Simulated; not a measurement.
# Does relaxation matter for the field gradients of Tl2S with Te replacing S?

Start: a cell of Tl2S (space group R3) built from a structure deposited in the COD, with all atoms left at the host's positions.

Space group R3:H (No. 146); a = 12.1500, c = 18.1900 Å, γ = 120.00°.

| site | Wyckoff | site symmetry | x | y | z |
| --- | --- | --- | --- | --- | --- |
| Tl1 | 9b | 1 | 0.4590 | 0.8697 | 0.5886 |
| Tl4 | 9b | 1 | 0.8018 | 0.5732 | 0.5698 |
| Tl7 | 9b | 1 | 0.1398 | 0.2386 | 0.5675 |
| Tl10 | 9b | 1 | 0.5740 | 0.7727 | 0.7713 |
| Tl13 | 9b | 1 | 0.2066 | 0.0821 | 0.4179 |
| Tl16 | 9b | 1 | 0.2045 | 0.0791 | 0.7517 |
| S19 | 3a | 3. | 0.0000 | 0.0000 | 0.0365 |
| S20 | 3a | 3. | 0.0000 | 0.0000 | 0.3078 |
| Te | 3a | 3. | 0.0000 | 0.0000 | 0.6406 |
| S22 | 9b | 1 | 0.6692 | 0.9963 | 0.3602 |
| S25 | 9b | 1 | 0.3325 | 0.9901 | 0.6467 |

One atom of each set is listed; the run and its k-mesh use a cell of 27 atoms with edges of 9.27, 9.27, 9.27 Å.

Method: Kohn–Sham DFT, PBE, plane waves and PAW, scalar-relativistic, 420 eV cutoff, Γ-centred 2×2×2 k-points, Fermi–Dirac smearing 0.01 eV.

The largest force at the start is 1.3 eV/Å. Relaxing the ions at fixed cell moves them by 0.734 Å at most (atom 21, Te) and 0.275 Å rms.

```
site  moved (Å)                  first shell before                                              first shell after  V_zz before (10²¹ V/m²)  η before
 Tl1      0.278                  3 S at 2.80–3.00 Å                        3 S at 2.77–3.04 Å; also 1 Tl at 3.29 Å                   -14.74      0.53
 Tl4      0.088                  3 S at 2.84–3.03 Å                                             3 S at 2.86–2.97 Å                   -10.34      0.98
 Tl7      0.496  1 Te at 2.85 Å, 2 S at 2.86–3.09 Å   2 S at 2.85–3.10 Å, 1 Te at 3.08 Å; also 2 Tl at 3.29–3.42 Å                   -19.34      0.92
Tl10      0.218                  3 S at 2.82–3.02 Å                                             3 S at 2.86–3.05 Å                    12.49      0.78
Tl13      0.058                  3 S at 2.82–2.97 Å  3 S at 2.88–3.01 Å, 1 Te at 3.94 Å; also 10 Tl at 3.62–4.11 Å                   -13.56      0.70
Tl16      0.224  2 S at 2.84–2.99 Å, 1 Te at 2.97 Å   2 S at 2.82–2.93 Å, 1 Te at 3.29 Å; also 4 Tl at 3.42–3.48 Å                    13.55      0.73
 S20      0.112                 6 Tl at 2.84–2.97 Å                                            6 Tl at 2.86–3.01 Å                    -1.22      0.00
  Te      0.734                 6 Tl at 2.85–2.97 Å                                            6 Tl at 3.08–3.29 Å                    -0.33      0.00
 S22      0.046                 6 Tl at 2.82–3.09 Å                                            6 Tl at 2.82–3.10 Å                    -1.74      0.41
 S25      0.080                 6 Tl at 2.80–3.02 Å                                            6 Tl at 2.77–3.05 Å                    -1.52      0.28
```

**Question.** How do the gradients change?

**Answer.** 

```json
{"site": "Tl1", "V_zz after": "-17.78", "η after": "0.23", "change of V_zz": "-3.04"}
{"site": "Tl4", "V_zz after": "-9.69", "η after": "0.36", "change of V_zz": "+0.65"}
{"site": "Tl7", "V_zz after": "14.88", "η after": "0.70", "change of V_zz": "–"}
{"site": "Tl10", "V_zz after": "11.46", "η after": "0.78", "change of V_zz": "-1.03"}
{"site": "Tl13", "V_zz after": "-9.90", "η after": "0.78", "change of V_zz": "+3.66"}
{"site": "Tl16", "V_zz after": "-11.37", "η after": "0.54", "change of V_zz": "–"}
{"site": "S20", "V_zz after": "-1.42", "η after": "0.00", "change of V_zz": "-0.20"}
{"site": "Te", "V_zz after": "-0.33", "η after": "0.00", "change of V_zz": "0.00"}
{"site": "S22", "V_zz after": "-1.52", "η after": "0.78", "change of V_zz": "+0.22"}
{"site": "S25", "V_zz after": "1.78", "η after": "0.89", "change of V_zz": "–"}
```

The largest change of V_zz along a kept axis is on Tl13, from -13.56 to -9.90. The whole tensor moves most on Tl16, by 13.87 along its most changed direction. In per cent, |V_zz| changes by -27 to +21 on Tl, -12 to +17 on S (all sites that start above 0.5, bar those whose gradient vanishes or changes sign or whose main axis turns by over 40°). Where |V_zz| stays above 0.1 and the axes keep their order, η moves most on Tl4, from 0.98 to 0.36. On Tl7, Tl16, S25 the largest principal value lies along another axis in the second run, so the two V_zz can't be compared directly. The table leaves out 1 of the 11 sites, with |V_zz| up to 1.49; their tensors move by 0.14 at most along any direction. The statements above cover all sites. The host's own positions weren't relaxed first, so part of the change far from the defect can be the host's relaxation.

The defect repeats with the cell of 27 atoms, so it feels its images: sites between two images don't show the values beside a lone defect, and zeros or small values of η there can come from the images' arrangement. S and Tl carry a gradient in the pure host already, so the values there aren't the defect's effect alone. Spin–orbit coupling is left out, which by the program's warning shifts gradients at and beside heavy atoms such as Tl by some per cent, and by up to a factor of two.
Before: With a gap of 0.8 eV on this mesh, small gradients can still move by 0.1 × 10²¹ V/m² or more as the k-mesh gets denser. The neighbours have not yet relaxed around the defect (largest force 1.3 eV/Å), so a real crystal will differ.
After: The relaxation keeps the site symmetry 3 of the start, so the impurity can move only along its axis; a start off the site could end lower. With a gap of 1.0 eV on this mesh, small gradients can still move by 0.1 × 10²¹ V/m² or more as the k-mesh gets denser.

Of two timed runs behind this (inputs of 27 atoms), the shorter took 76 s of wall time and the longer 4.8 min, on one thread of Arm Neoverse V1. Launch command: `dft run input.yaml --threads 1 --pin off --max-ram 3072MiB --backend cpu --events-out ev --progress --plain --runs-dir out`. The machines were shared with other jobs. The program was a development build.
